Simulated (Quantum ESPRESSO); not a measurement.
LiPt under changes of volume

One of the cells (13.618 Å³/atom); the others are scaled copies at fixed shape and fractional positions:

```xyz
2
Lattice="2.7280 0.0000 0.0000 -1.3640 2.3625 0.0000 0.0000 0.0000 4.2260" Properties=species:S:1:pos:R:3 pbc="T T T"
Pt    1.3640    0.7875    0.0000
Li    0.0000    0.0000    2.1130
```

```yaml
Program: Quantum ESPRESSO 7.5
Functional: PBE
Potentials_or_basis: SSSP 1.3 efficiency PBE
Cutoff: 748 eV
Density_cutoff: 5987 eV
k_mesh: 11 × 11 × 6
Occupations: fermi-dirac, width 0.05 eV
Spin: no spin polarisation
```

```tsv
volume (Å³/atom)	energy over the lowest point (meV/atom)	pressure (GPa)
12.801	49.43	13.9
13.073	28.70	10.2
13.346	14.02	6.8
13.618	4.73	3.8
13.891	0.23	1.2
14.163	0.00	-1.2
14.435	?	?
```

Q: What does the run at 14.435 Å³/atom give?

A: Energy over the lowest point 3.58 meV/atom; pressure -3.3 GPa.

Worked out: A Birch-Murnaghan fit of order 3 (a polynomial in V^(-2/3)) to the other rows has its minimum at 14.04 Å³/atom with B0 = V·E''(V) = 121 GPa and B' = 5.1 at fixed shape and positions, which overstates the stiffness. It gives 3.54 meV/atom at 14.435 Å³/atom, against the run's 3.58, and -dE/dV = -3.1 GPa, against -3.3.

Energies are extrapolated to zero smearing.

Timing: 7 timed runs behind this (PBE single point; inputs of 2 atoms) took 23 to 30 s of wall time each (median 26 s), on one thread of Intel Xeon Platinum 8375C (Ice Lake). Launch command: `OMP_NUM_THREADS=1 pw.x -in pw.in > pw.out`. The hosts were shared, so the times are rough.
